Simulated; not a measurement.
Debugging a relaxation of cell and ions of Ir, space group Fm-3m (the DFT code, driven from Python).

`vcrelax.py`
```python
"""Cell relaxation of Ir."""

from collections import Counter

import dft as az
from ase.data import atomic_numbers
import matplotlib.pyplot as plt
import numpy as np
import spglib

def edges_and_angles(cell):
    cell = np.asarray(cell)
    a, b, c = np.linalg.norm(cell, axis=1)
    cosines = cell[1] @ cell[2] / (b * c), cell[0] @ cell[2] / (a * c), cell[0] @ cell[1] / (a * b)
    return (a, b, c, *np.degrees(np.arccos(cosines)))


def main() -> None:
    xtal = (
        az.Lattice.fcc(3.8312)
        .space_group(225)
        .atom("Ir", (0.0, 0.0, 0.0))
        .primitive()
    )

    # every cell quantity that the symmetry leaves free
    setup = (
        xtal.calculation()
        .functional("PBE")
        .basis(-420)
        .kpoints(15)
        .occupations(az.OccupationsMethod.COLD, width=0.15)
        .relax(force_tolerance=0.05, max_steps=30, cell=True)
    )
    steps = []


    def collect(event):
        if event["event"] == "relax_step":
            steps.append(event["data"])


    done = setup.session().plan().execute(on_event=collect)
    r = done.report
    print("step   energy (eV)     max comp. (eV/A)   P (GPa)  SCF")
    for s in steps:
        print(f"{s['step']:4d} {s['lagrangian_ev']:15.5f} {s['allowed_force_max_ev_ang']:12.4f} {s['pressure_gpa']:10.3f} {s['n_scf']:5d}")

    first, last = steps[0], steps[-1]
    symbols = [site.symbol for site in done.lattice.sites]
    print(f"energy gained {first['lagrangian_ev'] - last['lagrangian_ev']:.4f} eV in {len(steps) - 1} steps")
    for label, vectors in (("before", first["cell_ang"]), ("after", done.lattice.cell_ang)):
        print(label, "a b c (A) {:.4f} {:.4f} {:.4f}  angles {:.2f} {:.2f} {:.2f}".format(*edges_and_angles(vectors)), f" V = {abs(np.linalg.det(vectors)):.3f} A^3")
    print("final stress xx yy zz (GPa, compression positive):", np.round(np.diag(r["stress_gpa"]), 3) + 0.0)

    fig, (top, bottom) = plt.subplots(2, 1, sharex=True, figsize=(4.5, 4))
    top.plot([s["lagrangian_ev"] - last["lagrangian_ev"] for s in steps], "o-")
    top.set_ylabel("E - E(final) (eV)")
    bottom.semilogy([max(s["allowed_force_max_ev_ang"], 1e-6) for s in steps], "s-")
    bottom.set(xlabel="step", ylabel="largest force (eV/A)")
    fig.tight_layout()
    fig.savefig("relax.png", dpi=100)

    fractions = [site.position_frac for site in done.lattice.sites]
    numbers = [atomic_numbers[s] for s in symbols]
    for tolerance in (1e-3, 1e-2, 1e-1):
        print(f"space group at {tolerance} A:", spglib.get_spacegroup((done.lattice.cell_ang, fractions, numbers), symprec=tolerance))

    energy = r["free_energy_ev"]
    print("F of the Ir cell: {:.6f} eV = {:.6f} Ry = {:.6f} Ha".format(energy, energy / 13.605693, energy / 27.211386))
    print("Fermi level {:.4f} eV, {} k-points, {} symmetry operations".format(r["fermi_energy_ev"], r["n_kpoints"], r["n_symmetry_ops"]))

    told = Counter((n["data"]["severity"], n["data"]["kind"]) for n in done.notices if n["event"] == "notice")
    for (severity, kind), count in sorted(told.items()):
        print(f"{severity:8s} {kind} x{count}")


if __name__ == "__main__":
    main()
```

```console
$ python vcrelax.py
Traceback (most recent call last):
  File "vcrelax.py", line 79, in <module>
    main()
    ~~~~^^
  File "vcrelax.py", line 43, in main
    done = setup.session().plan().execute(on_event=collect)
           ~~~~~~~~~~~~~^^
  ...
dft.RefusalError: invalid value for `basis.ecutwfc`: must be finite and > 0; got -420 eV
$ echo $?
1
```
(Library frames cut from the traceback.)

Why does it end like this?

The fault: the cutoff is negative. Mended:

```diff
--- before
+++ after
@@ -29,3 +29,3 @@
         .functional("PBE")
-        .basis(-420)
+        .basis(420)
         .kpoints(15)
```

After the fix:

Output of `python vcrelax.py`:
```text
step   energy (eV)     max comp. (eV/A)   P (GPa)  SCF
   1    -11935.30154       0.0000     11.453     5
   2    -11935.27700       0.0000    -15.607     5
   3    -11935.31620       0.0000     -1.115     6
   4    -11935.31638       0.0000     -0.067     3
   5    -11935.31639       0.0000      0.000     2
   6    -11935.31659       0.0000     -0.029     5
energy gained 0.0151 eV in 5 steps
before a b c (A) 2.7091 2.7091 2.7091  angles 60.00 60.00 60.00  V = 14.059 A^3
after a b c (A) 2.7367 2.7367 2.7367  angles 60.00 60.00 60.00  V = 14.494 A^3
final stress xx yy zz (GPa, compression positive): [-0.029 -0.029 -0.029]
space group at 0.001 A: Fm-3m (225)
space group at 0.01 A: Fm-3m (225)
space group at 0.1 A: Fm-3m (225)
F of the Ir cell: -11935.316588 eV = -877.229597 Ry = -438.614799 Ha
Fermi level 25.1109 eV, 120 k-points, 48 symmetry operations
audit    band_cg_iterations x6
audit    cell_relax_basis_refresh x1
audit    preconditioner_resolved x6
```

Total energies depend on the potentials; only differences at equal settings carry meaning. A total without «per atom» is that of the whole cell that was run. The zero of the levels is a convention of the potentials, so an absolute Fermi energy is no work function. Energies along a relaxation are free energies. Rows at an unchanged volume are solved on a plane-wave basis chosen afresh for that cell, so the energy can jump there; the script counts such rows among its steps. Edges and angles are those of the cell as typed, here a primitive one, not of the conventional cell. Of the deposited cell: the entry's cell lengths or inner coordinates differ somewhat from later room-temperature determinations. Spin-orbit coupling, which matters for elements this heavy, is left out. Run time: 7.8 s on 1 thread of Arm Neoverse V1, with other jobs on the host, peak memory 0.4 GiB.
